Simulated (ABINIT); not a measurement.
# ZrC (Fm-3m) in ABINIT: settings compared

One crystal, ZrC, is run at these levels: BLYP, RPBE, BP86, LDA-PZ, PBEsol; tasks: equation of state, band structure.

Everything below comes from runs of ABINIT 10.8.3 (patched build). Logs are shortened: lines on timing, memory, paths and dates and some standing lists are left out, and cuts for length are marked. The log counts tension as positive stress, the text compression.

**1. Starting point**

It takes space group Fm-3m (No. 225, cubic). Conventional cell: a = 4.730 Å, b = 4.730 Å, c = 4.730 Å, α = 90.00°, β = 90.00°, γ = 90.00°. Zr (site symmetry m-3m) has 6 C at 2.37 Å as nearest neighbours. C (site symmetry m-3m) is surrounded by 6 Zr at 2.37 Å.

**2. Equation of state, BLYP**

run.abi reads:

```
# Datasets: one volume each
ndtset 7
getwfk -1
scalecart1 3*0.9795861087
scalecart2 3*0.9864848297
scalecart3 3*0.9932883884
scalecart4 3*1.0000000000
scalecart5 3*1.0066227096
scalecart6 3*1.0131594038
scalecart7 3*1.0196128224

# Pseudopotentials
pp_dirpath "./"
pseudos "Zr.GGA_PBE-JTH.xml, C.GGA_PBE-JTH.xml"

# Structure
acell 3.344615075 3.344615075 3.344615075 Angstrom
rprim
     0.0000000000     0.7071067812     0.7071067812
     0.7071067812     0.0000000000     0.7071067812
     0.7071067812     0.7071067812     0.0000000000
ntypat 2
znucl 40 6
natom 2
typat 1 2
xred
     0.5000000000     0.5000000000     0.5000000000
     0.0000000000     0.0000000000     0.0000000000

# Plane-wave basis
ecut 517.016339 eV
pawecutdg 38.0

# k points
kptopt 1
ngkpt 10 10 10
nshiftk 1
shiftk 0.0 0.0 0.0

# Exchange and correlation
ixc -106131

# Bands and occupations
nband 12
occopt 3
tsmear 0.05 eV

# SCF cycle
nstep 100
tolvrs 1.0e-9

# Output
iomode 3
prtwf 1
prtden 0
prteig 0
prtebands 0
```

Potentials or basis: JTH PAW PBE v2.0.

Launch:

```console
$ abinit run.abi > log 2>&1
```

run.abo:

```text
.Version 10.8.3 of ABINIT
 DATASET    1 : space group Fm -3 m (#225); Bravais cF (face-center cubic)
================================================================================
 Values of the parameters that define the memory need for DATASET  1.
     intxc =       0    ionmov =       0      iscf =      17    lmnmax =      18
     lnmax =       6     mgfft =      27  mpssoang =       3    mqgrid =    3001
     natom =       2  nloc_mem =       2    nspden =       1   nspinor =       1
    nsppol =       1      nsym =      48    n1xccc =       1    ntypat =       2
    occopt =       3   xclevel =       2
       mpw =         678          nfft =       19683          nkpt =          47
 PAW method is used; the additional fine FFT grid is defined by:
   mgfftf=        36    nfftf =     46656
================================================================================
================================================================================
[... 71 lines left out ...]
 DATASET    7 : space group Fm -3 m (#225); Bravais cF (face-center cubic)
================================================================================
 Values of the parameters that define the memory need for DATASET  7.
     intxc =       0    ionmov =       0      iscf =      17    lmnmax =      18
     lnmax =       6     mgfft =      27  mpssoang =       3    mqgrid =    3001
     natom =       2  nloc_mem =       2    nspden =       1   nspinor =       1
    nsppol =       1      nsym =      48    n1xccc =       1    ntypat =       2
    occopt =       3   xclevel =       2
       mpw =         763          nfft =       19683          nkpt =          47
 PAW method is used; the additional fine FFT grid is defined by:
   mgfftf=        36    nfftf =     46656
================================================================================
================================================================================

--------------------------------------------------------------------------------
------------- Echo of variables that govern the present computation ------------
--------------------------------------------------------------------------------
 -outvars: echo values of preprocessed input variables --------
            acell      6.3204064883E+00  6.3204064883E+00  6.3204064883E+00 Bohr
              amu      9.12240000E+01  1.20110000E+01
             ecut      1.90000000E+01 Hartree
           getwfk          -1
              ixc     -106131
           jdtset        1    2    3    4    5    6    7
         kptrlatt       10    0    0      0   10    0      0    0   10
          kptrlen1     6.19138240E+01
          kptrlen2     6.23498512E+01
          kptrlen3     6.27798637E+01
          kptrlen4     6.32040649E+01
          kptrlen5     6.36226471E+01
          kptrlen6     6.40357927E+01
          kptrlen7     6.44436750E+01
            natom           2
            nband          12
           ndtset           7
            ngfft          27      27      27
          ngfftdg          36      36      36
             nkpt          47
            nstep         100
             nsym          48
           ntypat           2
           occopt           3
        pawecutdg      3.80000000E+01 Hartree
         pawxcdev           0
           prtden           0
        prtebands           0
           prteig           0
            rprim1     0.0000000000E+00  6.9267198023E-01  6.9267198023E-01
                       6.9267198023E-01  0.0000000000E+00  6.9267198023E-01
                       6.9267198023E-01  6.9267198023E-01  0.0000000000E+00
            rprim2     0.0000000000E+00  6.9755011263E-01  6.9755011263E-01
                       6.9755011263E-01  0.0000000000E+00  6.9755011263E-01
                       6.9755011263E-01  6.9755011263E-01  0.0000000000E+00
            rprim3     0.0000000000E+00  7.0236095512E-01  7.0236095512E-01
                       7.0236095512E-01  0.0000000000E+00  7.0236095512E-01
                       7.0236095512E-01  7.0236095512E-01  0.0000000000E+00
            rprim4     0.0000000000E+00  7.0710678120E-01  7.0710678120E-01
                       7.0710678120E-01  0.0000000000E+00  7.0710678120E-01
                       7.0710678120E-01  7.0710678120E-01  0.0000000000E+00
            rprim5     0.0000000000E+00  7.1178974407E-01  7.1178974407E-01
                       7.1178974407E-01  0.0000000000E+00  7.1178974407E-01
                       7.1178974407E-01  7.1178974407E-01  0.0000000000E+00
            rprim6     0.0000000000E+00  7.1641188486E-01  7.1641188486E-01
                       7.1641188486E-01  0.0000000000E+00  7.1641188486E-01
                       7.1641188486E-01  7.1641188486E-01  0.0000000000E+00
            rprim7     0.0000000000E+00  7.2097514092E-01  7.2097514092E-01
                       7.2097514092E-01  0.0000000000E+00  7.2097514092E-01
                       7.2097514092E-01  7.2097514092E-01  0.0000000000E+00
          spgroup         225
           tolvrs      1.00000000E-09
           tsmear      1.83746611E-03 Hartree
            typat      1  2
           useylm           1
           xangst1     2.3167211471E+00  2.3167211471E+00  2.3167211471E+00
                       0.0000000000E+00  0.0000000000E+00  0.0000000000E+00
           xangst2     2.3330366223E+00  2.3330366223E+00  2.3330366223E+00
                       0.0000000000E+00  0.0000000000E+00  0.0000000000E+00
           xangst3     2.3491270386E+00  2.3491270386E+00  2.3491270386E+00
                       0.0000000000E+00  0.0000000000E+00  0.0000000000E+00
           xangst4     2.3650000000E+00  2.3650000000E+00  2.3650000000E+00
                       0.0000000000E+00  0.0000000000E+00  0.0000000000E+00
           xangst5     2.3806627082E+00  2.3806627082E+00  2.3806627082E+00
                       0.0000000000E+00  0.0000000000E+00  0.0000000000E+00
           xangst6     2.3961219900E+00  2.3961219900E+00  2.3961219900E+00
                       0.0000000000E+00  0.0000000000E+00  0.0000000000E+00
           xangst7     2.4113843250E+00  2.4113843250E+00  2.4113843250E+00
                       0.0000000000E+00  0.0000000000E+00  0.0000000000E+00
            xcart1     4.3779684781E+00  4.3779684781E+00  4.3779684781E+00
                       0.0000000000E+00  0.0000000000E+00  0.0000000000E+00
            xcart2     4.4088002578E+00  4.4088002578E+00  4.4088002578E+00
                       0.0000000000E+00  0.0000000000E+00  0.0000000000E+00
            xcart3     4.4392067379E+00  4.4392067379E+00  4.4392067379E+00
                       0.0000000000E+00  0.0000000000E+00  0.0000000000E+00
            xcart4     4.4692022878E+00  4.4692022878E+00  4.4692022878E+00
                       0.0000000000E+00  0.0000000000E+00  0.0000000000E+00
            xcart5     4.4988005167E+00  4.4988005167E+00  4.4988005167E+00
                       0.0000000000E+00  0.0000000000E+00  0.0000000000E+00
            xcart6     4.5280143254E+00  4.5280143254E+00  4.5280143254E+00
                       0.0000000000E+00  0.0000000000E+00  0.0000000000E+00
            xcart7     4.5568559586E+00  4.5568559586E+00  4.5568559586E+00
                       0.0000000000E+00  0.0000000000E+00  0.0000000000E+00
             xred      5.0000000000E-01  5.0000000000E-01  5.0000000000E-01
                       0.0000000000E+00  0.0000000000E+00  0.0000000000E+00
            znucl       40.00000    6.00000

================================================================================

 chkinp: Checking input parameters for consistency, jdtset=   1.

 chkinp: Checking input parameters for consistency, jdtset=   2.
[... 36 lines left out ...]
 getcut: wavevector=  0.0000  0.0000  0.0000  ngfft=  36  36  36
         ecut(hartree)=     38.000   => boxcut(ratio)=   2.09536

--- Pseudopotential description ------------------------------------------------
- pspini: atom type   1  psp file is ./Zr.GGA_PBE-JTH.xml
 Pseudopotential format is: paw10
 basis_size (lnmax)=  6 (lmn_size= 18), orbitals=   0   0   1   1   2   2
 Spheres core radius: rc_sph= 2.22030268
 Shapefunction is BESSEL type: shapef(r,l)=aa(1,l)*jl(q(1,l)*r)+aa(2,l)*jl(q(2,l)*r)
 Radius for shape functions =  2.22030268
 Compensation charge density is not taken into account in XC energy/potential

- pspini: atom type   2  psp file is ./C.GGA_PBE-JTH.xml
 Pseudopotential format is: paw10
 basis_size (lnmax)=  4 (lmn_size=  8), orbitals=   0   0   1   1
 Spheres core radius: rc_sph= 1.50736703
 Shapefunction is SIN type: shapef(r)=[sin(pi*r/rshp)/(pi*r/rshp)]**2
 Radius for shape functions =  1.30052589
 Compensation charge density is not taken into account in XC energy/potential

   3.19578956E+02                                ecore*ucvol(ha*bohr**3)
--------------------------------------------------------------------------------

[... 1216 lines left out ...]
-Cartesian components of stress tensor (GPa)         [Pressure= -7.4629E+00 GPa]
- sigma(1 1)=  7.46289911E+00  sigma(3 2)=  0.00000000E+00
- sigma(2 2)=  7.46289911E+00  sigma(3 1)=  0.00000000E+00
- sigma(3 3)=  7.46289911E+00  sigma(2 1)=  0.00000000E+00

== END DATASET(S) ==============================================================
================================================================================

 -outvars: echo values of variables after computation  --------
            acell      6.3204064883E+00  6.3204064883E+00  6.3204064883E+00 Bohr
           etotal1    -5.3262208401E+01
           etotal2    -5.3264266406E+01
           etotal3    -5.3265647498E+01
           etotal4    -5.3266449127E+01
           etotal5    -5.3266704448E+01
           etotal6    -5.3266467380E+01
           etotal7    -5.3265788125E+01
            fcart1    -0.0000000000E+00 -0.0000000000E+00 -0.0000000000E+00
                      -0.0000000000E+00 -0.0000000000E+00 -0.0000000000E+00
            fcart2    -0.0000000000E+00 -0.0000000000E+00 -0.0000000000E+00
                      -0.0000000000E+00 -0.0000000000E+00 -0.0000000000E+00
            fcart3    -0.0000000000E+00 -0.0000000000E+00 -0.0000000000E+00
                      -0.0000000000E+00 -0.0000000000E+00 -0.0000000000E+00
            fcart4    -0.0000000000E+00 -0.0000000000E+00 -0.0000000000E+00
                      -0.0000000000E+00 -0.0000000000E+00 -0.0000000000E+00
            fcart5    -0.0000000000E+00 -0.0000000000E+00 -0.0000000000E+00
                      -0.0000000000E+00 -0.0000000000E+00 -0.0000000000E+00
[... 38 lines left out ...]
                       0.0000000000E+00  0.0000000000E+00  0.0000000000E+00
           xangst1     2.3167211471E+00  2.3167211471E+00  2.3167211471E+00
                       0.0000000000E+00  0.0000000000E+00  0.0000000000E+00
           xangst2     2.3330366223E+00  2.3330366223E+00  2.3330366223E+00
                       0.0000000000E+00  0.0000000000E+00  0.0000000000E+00
           xangst3     2.3491270386E+00  2.3491270386E+00  2.3491270386E+00
                       0.0000000000E+00  0.0000000000E+00  0.0000000000E+00
           xangst4     2.3650000000E+00  2.3650000000E+00  2.3650000000E+00
                       0.0000000000E+00  0.0000000000E+00  0.0000000000E+00
           xangst5     2.3806627082E+00  2.3806627082E+00  2.3806627082E+00
                       0.0000000000E+00  0.0000000000E+00  0.0000000000E+00
           xangst6     2.3961219900E+00  2.3961219900E+00  2.3961219900E+00
                       0.0000000000E+00  0.0000000000E+00  0.0000000000E+00
           xangst7     2.4113843250E+00  2.4113843250E+00  2.4113843250E+00
                       0.0000000000E+00  0.0000000000E+00  0.0000000000E+00
             xred      5.0000000000E-01  5.0000000000E-01  5.0000000000E-01
                       0.0000000000E+00  0.0000000000E+00  0.0000000000E+00
 Calculation completed.
```

Run time: 78 s. Hardware: 1 thread of Intel Xeon Platinum 8488C (Sapphire Rapids), shared host; peak memory 0.14 GiB.

Results:

```yaml
Equilibrium_volume: 13.49 Å³/atom
Bulk_modulus: 206 GPa
Pressure_derivative_of_the_bulk_modulus: 4.0
```

Energy against volume, from the lowest point:
| volume (Å³/atom) | energy (meV/atom) |
| --- | --- |
| 12.434 | 61.17 |
| 12.699 | 33.17 |
| 12.963 | 14.38 |
| 13.228 | 3.47 |
| 13.493 | 0.00 |
| 13.757 | 3.23 |
| 14.022 | 12.47 |

Caveat: pressures at fixed basis lie under the slope of the energies; the PAW data sets were made with another functional, which shifts forces and pressure a little. Zero-point motion and thermal expansion aren't in these numbers.

**3. Band structure, RPBE**

run.abi reads:

```
ndtset 2

pp_dirpath "./"
pseudos "Zr.GGA_PBE-JTH.xml, C.GGA_PBE-JTH.xml"

acell 6.3204064841 6.3204064841 6.3204064841
rprim
     0.0000000000     0.7071067812     0.7071067812
     0.7071067812     0.0000000000     0.7071067812
     0.7071067812     0.7071067812     0.0000000000
ntypat 2
znucl 40 6
natom 2
typat 1 2
xred
     0.5000000000     0.5000000000     0.5000000000
     0.0000000000     0.0000000000     0.0000000000

ecut 19.0
pawecutdg 38.0

ixc 15

occopt 3
tsmear 0.05 eV

nstep 100

iomode 3
prtwf 0
prteig 0
prtebands 0
enunit 1
prtden1 1

kptopt1 1
ngkpt1 10 10 10
nshiftk1 1
shiftk1 0.0 0.0 0.0
nband1 12
tolvrs1 1.0e-9

iscf2 -2
getden2 1
nband2 18
nbdbuf2 4
tolwfr2 1.0e-11
kptopt2 -9
ndivsm2 6
prteig2 1
kptbounds2
     0.0000000000     0.0000000000     0.0000000000
     0.5000000000     0.0000000000     0.5000000000
     0.5000000000     0.2500000000     0.7500000000
     0.3750000000     0.3750000000     0.7500000000
     0.0000000000     0.0000000000     0.0000000000
     0.5000000000     0.5000000000     0.5000000000
     0.6250000000     0.2500000000     0.6250000000
     0.5000000000     0.2500000000     0.7500000000
     0.5000000000     0.5000000000     0.5000000000
     0.3750000000     0.3750000000     0.7500000000
```

Potentials or basis: JTH PAW PBE v2.0.

Launch:

```console
$ abinit run.abi > log 2>&1
```

run.abo:

```text
.Version 10.8.3 of ABINIT
 DATASET    1 : space group Fm -3 m (#225); Bravais cF (face-center cubic)
================================================================================
 Values of the parameters that define the memory need for DATASET  1.
     intxc =       0    ionmov =       0      iscf =      17    lmnmax =      18
     lnmax =       6     mgfft =      27  mpssoang =       3    mqgrid =    3001
     natom =       2  nloc_mem =       2    nspden =       1   nspinor =       1
    nsppol =       1      nsym =      48    n1xccc =       1    ntypat =       2
    occopt =       3   xclevel =       2
       mpw =         716          nfft =       19683          nkpt =          47
 PAW method is used; the additional fine FFT grid is defined by:
   mgfftf=        36    nfftf =     46656
================================================================================
================================================================================

 DATASET    2 : space group Fm -3 m (#225); Bravais cF (face-center cubic)
[... 1492 lines left out ...]
  12.97625   16.26515   16.77192   18.65620   18.76005   23.38336   23.57209   25.59385
  28.89639   29.97948

== END DATASET(S) ==============================================================
================================================================================

 -outvars: echo values of variables after computation  --------
            acell      6.3204064841E+00  6.3204064841E+00  6.3204064841E+00 Bohr
           etotal1    -5.3236477963E+01
            fcart1    -0.0000000000E+00 -0.0000000000E+00 -0.0000000000E+00
                      -0.0000000000E+00 -0.0000000000E+00 -0.0000000000E+00
            rprim      0.0000000000E+00  7.0710678120E-01  7.0710678120E-01
                       7.0710678120E-01  0.0000000000E+00  7.0710678120E-01
                       7.0710678120E-01  7.0710678120E-01  0.0000000000E+00
           strten1    -2.1514140660E-06 -2.1514140660E-06 -2.1514140660E-06
                       0.0000000000E+00  0.0000000000E+00  0.0000000000E+00
           xangst      2.3649999985E+00  2.3649999985E+00  2.3649999985E+00
                       0.0000000000E+00  0.0000000000E+00  0.0000000000E+00
             xred      5.0000000000E-01  5.0000000000E-01  5.0000000000E-01
                       0.0000000000E+00  0.0000000000E+00  0.0000000000E+00
 Calculation completed.
```

Wall time 27 s (1 thread of Intel Xeon Platinum 8488C (Sapphire Rapids), shared host); peak memory 0.11 GiB.

Results:

* Free energy: -1448.6384 eV
* Pressure: 0.1 GPa
* Band gap on the k mesh: none (metal or under the smearing width)
* Valence electrons inside the program's atomic spheres: Zr 9.02; C 2.38

Levels at the corners of the path, in eV from the Fermi level:
| point | band 6 | band 7 | band 8 | band 9 | band 10 | band 11 |
| --- | --- | --- | --- | --- | --- | --- |
| Γ | 0.92 | 0.92 | 0.92 | 1.09 | 1.09 | 1.09 |
| X | -2.11 | -1.69 | 0.03 | 0.03 | 4.32 | 5.53 |
| W | -2.61 | -2.35 | -2.35 | 3.23 | 3.23 | 5.54 |
| K | -3.01 | -2.31 | -1.56 | 1.49 | 4.77 | 5.28 |
| Γ | 0.92 | 0.92 | 0.92 | 1.09 | 1.09 | 1.09 |
| L | -5.23 | -2.88 | -2.88 | 4.40 | 4.40 | 5.22 |
| U | -3.01 | -2.31 | -1.56 | 1.49 | 4.77 | 5.28 |
| W | -2.61 | -2.35 | -2.35 | 3.23 | 3.23 | 5.54 |
| L | -5.23 | -2.88 | -2.88 | 4.40 | 4.40 | 5.22 |
| K | -3.01 | -2.31 | -1.56 | 1.49 | 4.77 | 5.28 |

Caveat: the PAW data sets were made with another functional, which shifts forces and pressure a little.

**4. Band structure, BP86, spin-orbit coupling, no magnetisation**

Edit run.abi of step 3 so:

```diff
@@ -1,3 +1,5 @@
+# Datasets: ground state, then fixed potential
 ndtset 2
 
+# Pseudopotentials
 pp_dirpath "./"
@@ -5,7 +7,8 @@
 
-acell 6.3204064841 6.3204064841 6.3204064841
+# Structure
+acell 3*1.0
 rprim
-     0.0000000000     0.7071067812     0.7071067812
-     0.7071067812     0.0000000000     0.7071067812
-     0.7071067812     0.7071067812     0.0000000000
+     0.0000000000     4.4692022847     4.4692022847
+     4.4692022847     0.0000000000     4.4692022847
+     4.4692022847     4.4692022847     0.0000000000
 ntypat 2
@@ -18,2 +21,3 @@
 
+# Plane-wave basis
 ecut 19.0
@@ -21,4 +25,6 @@
 
-ixc 15
+# Exchange and correlation
+ixc -106132
 
+# Bands and occupations
 occopt 3
@@ -26,4 +32,11 @@
 
+# Spin
+nspinor 2
+nspden 1
+pawspnorb 1
+
+# SCF cycle
 nstep 100
 
+# Output
 iomode 3
@@ -35,3 +48,4 @@
 
-kptopt1 1
+# Dataset 1
+kptopt1 4
 ngkpt1 10 10 10
@@ -39,13 +53,15 @@
 shiftk1 0.0 0.0 0.0
-nband1 12
+nband1 24
 tolvrs1 1.0e-9
 
+# Dataset 2: bands along G-X-W-K-G-L-U-W-L-K
 iscf2 -2
 getden2 1
-nband2 18
-nbdbuf2 4
+nband2 36
+nbdbuf2 8
 tolwfr2 1.0e-11
 kptopt2 -9
-ndivsm2 6
+ndivsm2 5
 prteig2 1
+prtvol2 -3
 kptbounds2
```

Launch:

```console
$ abinit run.abi > log 2>&1
```

Wall time 1.9 min (1 thread of Intel Xeon Platinum 8488C (Sapphire Rapids), shared host); peak memory 0.17 GiB.

The run converged. Its results:

```
Free energy                                           : -1451.4893 eV
Pressure                                              : -2.2 GPa
Band gap on the k mesh                                : none (metal or under the smearing width)
Valence electrons inside the program's atomic spheres : Zr 9.03; C 2.39
```

Levels at the corners of the path, in eV from the Fermi level:
```csv
point,band 13,band 14,band 15,band 16,band 17,band 18,band 19,band 20
Γ,0.93,0.93,0.93,0.93,1.03,1.03,1.03,1.03
X,-1.68,-1.68,-0.02,-0.02,0.10,0.10,4.29,4.29
W,-2.38,-2.38,-2.24,-2.24,3.20,3.20,3.21,3.21
K,-2.26,-2.26,-1.56,-1.56,1.47,1.47,4.71,4.71
Γ,0.93,0.93,0.93,0.93,1.03,1.03,1.03,1.03
L,-2.90,-2.90,-2.88,-2.88,4.33,4.33,4.34,4.34
U,-2.26,-2.26,-1.56,-1.56,1.47,1.47,4.71,4.71
W,-2.38,-2.38,-2.24,-2.24,3.20,3.20,3.21,3.21
L,-2.90,-2.90,-2.88,-2.88,4.33,4.33,4.34,4.34
K,-2.26,-2.26,-1.56,-1.56,1.47,1.47,4.71,4.71
```

Caveat: the PAW data sets were made with another functional, which shifts forces and pressure a little.

(Part 1 of 2 ends here.)
